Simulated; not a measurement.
# Ga3Pt2: enthalpy against pressure

Ga3Pt2, P-3m1, a = 4.241 Å, c = 5.223 Å. The structure is a COD entry; whether it is the stable form wasn't checked. The program: PBEsol, PAW, 420 eV, Γ-centred 12×12×8 mesh on 5 atoms, Gaussian smearing 0.10 eV; no spin polarisation. Cell and atoms are relaxed at each pressure, and no other structure is tried, so the rows at high pressure may lie past a change of phase. y is the enthalpy over the state at zero pressure; there V0 = 16.273 Å³/atom. The pressures are the targets, met within 0.03 GPa.

```
P (GPa) y (eV/atom)
   -3.0      -0.3078
    0.0       0.0000
    3.0       0.3018
    8.0            ?
   15.0       1.4597
   30.0       2.8229
   60.0       5.3590
```

Q: Fit y = c1 P + c2 P² + c3 P³ to the other rows, say what c1 and c2 mean, and predict the missing value.

A: Least squares on the rows shown. y = 0.10129 P − 0.00028098 P² + 1.3568×10⁻⁶ P³. Since dH/dP = V, c1 is V0: 0.10129 eV/GPa × 160.2 = 16.227 Å³ against 16.273; c2 = −V0/(2B0) gives B0 = 180 GPa, where a Birch–Murnaghan fit to the volumes of the same runs (not shown) gives 151 GPa: a cubic over this range folds the higher terms into c2. At P = 8.0 the fit asked for gives 0.7930 eV/atom. The run gave 0.7931 eV/atom, so the fit is 0.0001 eV/atom too low, within the rms miss on the fitted rows (0.0008 eV/atom).

Spin–orbit coupling is left out, which can shift energies with elements as heavy as these.

Timing: 7 of the runs behind this (inputs of 5 atoms) took 92 s to 3.7 min of wall time each (median 1.9 min), on one thread of Arm Neoverse V1 or Arm Neoverse V2. For example: PBEsol cell relaxation, 3.7 min. Launch command: `dft run input.yaml --threads 1 --pin off --max-ram 2560MiB --backend cpu --events-out ev --progress --plain --runs-dir out`. The hosts were shared with other jobs. The program was a development build.
